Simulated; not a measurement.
**Ba3B2O6, one structure, two calculations**

Cell: a Materials Project structure (computed, not necessarily an observed phase), taken as it stands.

Space group Pnnm (No. 58); a = 5.2746, b = 7.1544, c = 10.3044 Å.

```csv
site,Wyckoff,site symmetry,x,y,z
Ba1,2a,..2/m,0.5000,0.5000,0.5000
Ba2,4f,..2,0.0000,0.5000,0.8108
B,4g,..m,0.5285,0.2657,0.0000
O11,4g,..m,0.2720,0.3101,0.0000
O12,8h,1,0.1583,0.2655,0.3826
```

One atom of each set is listed.

First run. The numbers come from a DFT calculation (PBE, plane waves and PAW, scalar-relativistic, 420 eV cutoff, Γ-centred 4×3×3 k-points, Fermi–Dirac smearing 0.02 eV).

```tsv
site	V_zz (10²¹ V/m²)	η
Ba1	26.1	0.83
Ba2	7.98	0.81
B	2.49	0.06
O11	-5.32	0.90
O12	-5.74	0.74
```

Second run. The same atoms and settings, except that the functional is r2SCAN and the cutoff is 500 eV.

Question: Given the first result, estimate the second.

Answer: 

```json
{"site": "Ba1", "V_zz": "27.1", "η": "0.82", "change of V_zz": "+1.05"}
{"site": "Ba2", "V_zz": "8.25", "η": "0.82", "change of V_zz": "+0.27"}
{"site": "B", "V_zz": "2.62", "η": "0.06", "change of V_zz": "+0.13"}
{"site": "O11", "V_zz": "-5.43", "η": "0.91", "change of V_zz": "-0.11"}
{"site": "O12", "V_zz": "-5.88", "η": "0.75", "change of V_zz": "-0.14"}
```

The largest change of V_zz is on Ba1, from 26.1 to 27.1. In per cent, |V_zz| changes by +3 to +4 on Ba, +5 on B, +2 on O (all sites that start above 0.5).

Without spin–orbit coupling (the program notes it for Ba) the gradients can shift by some per cent, and by up to a factor of two, as the program warns.
For the second run: The largest force is 0.4 eV/Å, so the atoms aren't at the calculated equilibrium and relaxing them would move these values.

Run times: of two timed runs behind this (inputs of 22 atoms), the shorter took 48 s of wall time and the longer 1.7 min, on one thread of Arm Neoverse V1. Launch command: `dft run input.yaml --threads 1 --pin off --max-ram 2560MiB --backend cpu --events-out ev --progress --plain --runs-dir out`. The hosts were shared, and the program was a development build.
